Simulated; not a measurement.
Set up this calculation, as the native input.

```yaml
Task: relaxation of cell and atoms
Functional: revPBE
Potentials_or_basis: built-in PAW
Cutoff: "420 eV (not typed: the program's choice for these potentials)"
k_mesh: 9 × 9 × 8
Occupations: fermi-dirac, width 0.05 eV
Spin: no spin polarisation
```

NbRu:

```
CELL_PARAMETERS angstrom
3.00000 0.00000 0.00000
0.00000 3.00000 0.00000
0.00000 0.00000 3.38000
ATOMIC_POSITIONS crystal
Ru 0.50000 0.50000 0.50000
Nb 0.00000 0.00000 0.00000
```

One way to write it, as run:

input.yaml

```yaml
crystal:
  lattice:
    - [3.0, 0.0, 0.0]
    - [0.0, 3.0, 0.0]
    - [0.0, 0.0, 3.38]
  atoms:
    - { symbol: Ru, position: [0.5, 0.5, 0.5] }
    - { symbol: Nb, position: [0.0, 0.0, 0.0] }
hamiltonian:
  xc: revpbe
  pseudopotentials: { kind: paw }
kpoints:
  mp_grid: { grid: [9, 9, 8] }
scf:
  occupations: { method: fermi_dirac, width: 0.05 }
output:
  forces: true
  stress: true
  eigenvalues: true
relax:
  f_tol: 0.01
  max_steps: 40
  cell: { stress_tol: 0.05 }
```

Potentials or basis: built-in PAW.

The run is started by

```bash
$ dft run input.yaml --threads 2 --pin off --max-ram 5632MiB --backend cpu --events-out ev --progress --plain --runs-dir out
```

It gave:

```yaml
Relaxed_volume: 16.16 Å³/atom
Relaxed_cell: a = 3.079 Å, b = 3.079 Å, c = 3.410 Å, α = 90.00°, β = 90.00°, γ = 90.00°
Space_group_after_relaxing_to_0.05_Å: P4/mmm (No. 123)
Energy_gained_by_relaxing: 45.5 meV/atom
Ionic_steps: 5
Pressure_after_relaxing: 0.0 GPa
Band_gap_on_the_k_mesh: none (metal or under the smearing width)
```

Caveat: the plane-wave basis is chosen anew once the cell has moved, so the energies of steps on either side of that aren't comparable; the PAW data sets come from PBE, with cores solved anew for the run's functional, which leaves a small shift of forces and pressure.

Run time: 16 s on 2 threads of Intel(R) Xeon(R) Processor @ 2.50GHz (Skylake/Cascade Lake), on a shared host, peak memory 0.38 GiB.
